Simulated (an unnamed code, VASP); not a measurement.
## GaN in VASP and in the unnamed code

The input INCAR:

```
SYSTEM = GaN
PREC = Accurate
ENCUT = 520
EDIFF = 1E-7
ISMEAR = 0
SIGMA = 0.05
LREAL = .FALSE.
LASPH = .TRUE.
NELM = 80
ALGO = Normal
ISIF = 2
LWAVE = .FALSE.
LCHARG = .FALSE.
GGA = PE
NBANDS = 26
```

The input KPOINTS:

```
Automatic mesh
0
G
  12 12 6
  0 0 0
```

Contents of POSCAR:

```
GaN
1.0
    3.1799996605      0.0000000000      0.0000000000
   -1.5899998303      2.7539604900      0.0000000000
    0.0000000000      0.0000000000      5.1660000000
Ga N
2 2
Direct
    0.3333333333      0.6666666667      0.0000000000
    0.6666666667      0.3333333333      0.5000000000
    0.2704402449      0.6666666667      0.4137146729
    0.6666666667      0.3333333333      0.8750000000
```

Input for the unnamed code:

```yaml
crystal:
  lattice:
    - [3.1799996605, 0.0, 0.0]
    - [-1.5899998303, 2.75396049, 0.0]
    - [0.0, 0.0, 5.166]
  atoms:
    - { symbol: Ga, position: [0.3333333333, 0.6666666667, 0.0] }
    - { symbol: Ga, position: [0.6666666667, 0.3333333333, 0.5] }
    - { symbol: "N", position: [0.2704402449, 0.6666666667, 0.4137146729] }
    - { symbol: "N", position: [0.6666666667, 0.3333333333, 0.875] }
basis:
  ecutwfc: 420
kpoints:
  mp_grid: { grid: [12, 12, 6] }
hamiltonian:
  xc: pbe
scf:
  occupations: { method: gaussian, width: 0.05 }
output:
  forces: true
  stress: true
  eigenvalues: true
```

Alike in both runs: task single point; functional PBE; k mesh 12 × 12 × 6; occupations gaussian, width 0.05 eV; no spin polarisation.

```csv
,VASP,unnamed code
version,VASP 6.6.1,unnamed code
potentials or method,"VASP PAW PBE potentials, release 64 (Ga_d, N)","scalar-relativistic, plane waves, PAW"
plane-wave cutoff (eV),520,420
valence electrons in the cell,36,36
```

```tsv
	VASP	unnamed code	unnamed code less VASP
gap on the k mesh at the Fermi level (eV)	1.81	1.80	-0.005
least direct gap on the mesh (eV)	1.81	1.80	-0.005
pressure (GPa)	12.3	12.4	+0.15
largest component of the traceless stress (GPa)	11.52	11.82	+0.298
rms of the force components (eV/Å)	1.987	2.026	+0.0389
```

Atom by atom the forces differ by 0.041 eV/Å (rms over components).

Caveats: forces of over 1 eV/Å show positions far from the minimum, so gaps and moduli don't describe the material at rest.

Cost of the runs:

- unnamed code: 23 s of wall time on 1 thread of an Intel Xeon Platinum 8488C (Sapphire Rapids), started by `dft run input.yaml --threads 1 --pin off --max-ram 2560MiB --backend cpu --events-out ev --progress --plain --runs-dir out`.

Each time is that of a single run on a host shared with other jobs, which can slow it. A time includes anything else that the run computed. The unnamed code was a development build. These times show the scale of the cost.
